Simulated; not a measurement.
The calculation used an electronic-structure code, DFT PBE, scalar-relativistic, plane waves, PAW, and for the lanthanide a 4f-in-core norm-conserving potential. All cells share a 690 eV cutoff and Γ-centred k meshes spaced about 0.3 Å⁻¹ or finer (0.25 for metals, 2π included). No spin polarisation.

Relaxed structures of HoPt2, with energies over the first row. Coordination counts all near atoms (those within 1.25 times the shortest distance at each site; a plus sign parts nearer from farther groups).

```json
{"#": "1", "form": "P6/mmm", "sites": "Ho 1b; Pt 2c", "V (Å³/atom)": "20.7", "coordination": "Ho 12+2, Pt 3+6", "ΔE (meV/atom)": "0"}
{"#": "2", "form": "Immm", "sites": "Ho 2a; Pt 4i", "V (Å³/atom)": "18.8", "coordination": "Ho 12, Pt 12", "ΔE (meV/atom)": "62"}
```

A further structure, relaxed alike:

```cif
data_structure
_symmetry_space_group_name_H-M 'P 1'
_symmetry_Int_Tables_number 1
_cell_length_a 5.4202
_cell_length_b 5.4202
_cell_length_c 5.4202
_cell_angle_alpha 60.000
_cell_angle_beta 60.000
_cell_angle_gamma 60.000
_cell_volume 112.60
loop_
_atom_site_label
_atom_site_type_symbol
_atom_site_fract_x
_atom_site_fract_y
_atom_site_fract_z
_atom_site_occupancy
Ho1 Ho 0.00000 0.00000 0.00000 1
Ho2 Ho 0.25000 0.25000 0.25000 1
Pt1 Pt 0.62500 0.62500 0.62500 1
Pt2 Pt 0.12500 0.62500 0.62500 1
Pt3 Pt 0.62500 0.62500 0.12500 1
Pt4 Pt 0.62500 0.12500 0.62500 1
```

Question: Place it among the others.

Answer: It is the lowest, 150 meV/atom below row 1, with space group Fd-3m (No. 227) and 18.8 Å³/atom; it is of the cubic Laves (C15) type. Counting all near atoms, this cell has Ho 16, Pt 6+6 and row 1 has Ho 12+2, Pt 3+6. Around Ho lie 12 Pt at 3.18 Å and 4 Ho at 3.32 Å; Pt is surrounded by 6 Pt at 2.71 Å and 6 Ho at 3.18 Å.

Spin–orbit coupling, which can matter for Pt, is left out. The further cell has imaginary phonons (to 43i cm⁻¹ on its k mesh, which matters in a metal), so it may be a saddle point. Other cells relaxed within their symmetry can be saddle points. The further cell has the structure into which a cell as deposited in COD relaxes. Some candidate types were left out of the draw beforehand, so a known form may be missing.

The lanthanide is trivalent by construction, without f bands, f moments or other valences.

Wall-clock times, where recorded: PBE cell relaxation (5 runs, 3 to 6 atoms), 37 s to 4.6 min each on one thread; PBE phonon run, 13 min on 3 threads. They ran on Arm Neoverse V2. Launch command of the longest: `dft run input.yaml --threads 3 --pin off --max-ram 8448MiB --backend cpu --events-out ev --progress --plain --runs-dir out`. The times give a sense of scale, and aren't a controlled comparison. The hosts were shared with other jobs. The program was a development build.
